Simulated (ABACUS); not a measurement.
Set up this calculation in ABACUS 3.10.1, as the native input.

```yaml
Task: single point
Functional: PBE
Potentials_or_basis: PseudoDojo NC SR 0.4.1 PBE standard
Cutoff: 1361 eV
Density_cutoff: 5442 eV
Basis: DZP LCAO (the cutoffs set its grid)
k_mesh: 10 × 10 × 9
Occupations: fermi-dirac, width 0.05 eV
Spin: no spin polarisation
Orbital_files: W W_confined-atom_7au_3s2p2d1f.orb, B B_confined-atom_7au_2s2p1d.orb
Radial_cutoff_of_the_potentials_pseudo_rcut: 10 bohr
SCF_threshold_on_the_density: 1e-07
Max_SCF_steps: 100
Eigensolver: genelpa
Mixing: broyden
Mixing_share: 0.7
Symmetry_key: 1
Bands: 14
```

The system is B2W.

```
CELL_PARAMETERS angstrom
3.02000 0.00000 0.00000
-1.51000 2.61540 0.00000
0.00000 0.00000 3.05000
ATOMIC_POSITIONS crystal
W 0.00077 0.00275 0.99415
B 0.65802 0.32904 0.50565
B 0.33901 0.68483 0.49488
```

The cell isn't the ideal one: atoms moved at random, drawn with an rms of 0.05 Å.

The input as run:

INPUT

```
INPUT_PARAMETERS
suffix              B2W
calculation         scf
basis_type          lcao
pseudo_dir          ./
orbital_dir         ./
symmetry            1
dft_functional      pbe
ecutwfc             100
pseudo_rcut         10
nspin               1
nbands              14
ks_solver           genelpa
smearing_method     fd
smearing_sigma      0.00367493
scf_thr             1e-07
scf_nmax            100
mixing_type         broyden
mixing_beta         0.7
cal_force           1
cal_stress          1
out_mul             1
```

STRU

```
ATOMIC_SPECIES
W 183.8400 W.upf
B 10.8100 B.upf

NUMERICAL_ORBITAL
W_confined-atom_7au_3s2p2d1f.orb
B_confined-atom_7au_2s2p1d.orb

LATTICE_CONSTANT
1.8897261246

LATTICE_VECTORS
3.0200000000 0.0000000000 0.0000000000
-1.5100000000 2.6153967194 0.0000000000
0.0000000000 0.0000000000 3.0500000000

ATOMIC_POSITIONS
Direct

W
0.0
1
0.0007670000 0.0027510000 -0.0058450000 1 1 1

B
0.0
2
0.6580180000 0.3290380000 0.5056520000 1 1 1
0.3390090000 0.6848280000 0.4948810000 1 1 1
```

KPT

```
K_POINTS
0
Gamma
10 10 9 0 0 0
```

Potentials or basis: PseudoDojo NC SR 0.4.1 PBE standard, DZP LCAO (the cutoffs set its grid).

Run with:

```bash
$ OMP_NUM_THREADS=1 mpirun -np 4 abacus > log
```

Results of the run:

| Item | Value |
| --- | --- |
| Pressure | 40.9 GPa |
| Largest force | 1.086 eV/Å |
| Band gap on the k mesh | none (metal or under the smearing width) |
| Mulliken charges | W +0.79; B -0.40 e |

Caveat: the atomic orbitals were generated for these runs and aren't a published set; Mulliken charges move with the basis; the basis of atomic orbitals isn't converged, which shifts pressures, moduli and gaps.

Run time: 18 s on 4 MPI ranks on AMD EPYC 7B13 (Zen 3) (shared host), peak memory 0.56 GiB a rank.
